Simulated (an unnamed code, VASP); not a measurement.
Given: the input of a run of the unnamed code on Ta3N.

input.yaml

```yaml
crystal:
  lattice:
    - [3.0721262478, 0.0, 0.0]
    - [-1.536063124, 2.6605393743, 0.0]
    - [0.0, 0.0, 7.6231501572]
  atoms:
    - { symbol: Ta, position: [0.6666666667, 0.3333333333, 0.82607] }
    - { symbol: Ta, position: [0.3333333333, 0.6666666667, 0.17393] }
    - { symbol: Ta, position: [0.0, 0.0, 0.5] }
    - { symbol: "N", position: [0.0, 0.0, 0.0] }
hamiltonian:
  xc: r2scan
  pseudopotentials: { kind: paw }
kpoints:
  mp_grid: { grid: [10, 10, 4] }
scf:
  occupations: { method: fermi_dirac, width: 0.05 }
output:
  forces: true
  stress: true
  eigenvalues: true
```

Potentials or basis: unnamed-code PAW.

Launch:

```console
$ dft run input.yaml --threads 2 --pin off --max-ram 5632MiB --backend cpu --events-out ev --progress --plain --runs-dir out
```

Problem. Set up the same calculation for VASP 6.6.1. Potentials there: VASP PAW PBE potentials, release 64 (Ta_pv, N).

Solution. As run (the cutoff follows the program's own potentials):

File POSCAR:

```
Ta3N
1.0
    3.0721262478      0.0000000000      0.0000000000
   -1.5360631240      2.6605393743      0.0000000000
    0.0000000000      0.0000000000      7.6231501572
Ta N
3 1
Direct
    0.6666666667      0.3333333333      0.8260700000
    0.3333333333      0.6666666667      0.1739300000
    0.0000000000      0.0000000000      0.5000000000
    0.0000000000      0.0000000000      0.0000000000
```

Contents of INCAR.step1:

```
SYSTEM = Ta3N
ALGO = Normal
EDIFF = 1E-4
ENCUT = 520
GGA = PE
ISMEAR = -1
LASPH = .True.
LCHARG = .False.
LREAL = .False.
LWAVE = .True.
NBANDS = 27
NELM = 100
PREC = Accurate
SIGMA = 0.05
```

File INCAR.step2:

```
SYSTEM = Ta3N
ALGO = Normal
EDIFF = 1E-6
ENCUT = 520
ISIF = 2
ISMEAR = -1
ISTART = 1
LASPH = .True.
LCHARG = .False.
LMIXTAU = .True.
LREAL = .False.
LWAVE = .False.
METAGGA = R2SCAN
NBANDS = 27
NELM = 100
PREC = Accurate
SIGMA = 0.05
```

Contents of KPOINTS:

```
k-points
0
Gamma
  10 10 4
  0 0 0
```

Potentials or basis: VASP PAW PBE potentials, release 64 (Ta_pv, N).

Command:

```bash
$ cat potpaw_PBE.64/Ta_pv/POTCAR potpaw_PBE.64/N/POTCAR > POTCAR
$ cp INCAR.step1 INCAR
$ mpirun -np 1 vasp_std > vasp.out
$ cp INCAR.step2 INCAR
$ mpirun -np 1 vasp_std > vasp.out
```

Both were run:

|  | VASP | unnamed code | unnamed code less VASP |
| --- | --- | --- | --- |
| gap on the k mesh at the Fermi level (eV) | none | none | - |
| pressure (GPa) | -12.1 | -12.9 | -0.74 |
| largest component of the traceless stress (GPa) | 1.27 | 1.29 | +0.020 |
| rms of the force components (eV/Å) | 0.092 | 0.117 | +0.0251 |

Atom by atom the forces differ by 0.025 eV/Å (rms over components). A gap of «none» marks a metal or a gap that the smearing closes. The two sets of potentials don't hold the same shells in valence.

Caveats: the PAW data sets were made with another functional, which shifts forces and pressure a little (VASP); the PAW data sets come from PBE, with cores solved anew for the run's functional, which leaves a small shift of forces and pressure (unnamed code). Spin-orbit coupling is left out, which matters for the levels of Ta.

Cost of the runs:

- unnamed code: 5.2 s of wall time on 2 threads of an Arm Neoverse V2, started by `dft run input.yaml --threads 2 --pin off --max-ram 5632MiB --backend cpu --events-out ev --progress --plain --runs-dir out`.

Each run was timed once on a host shared with other jobs, which can slow it. A run may also have computed things that aren't shown. The unnamed code was a development build. These times show the scale of the cost.
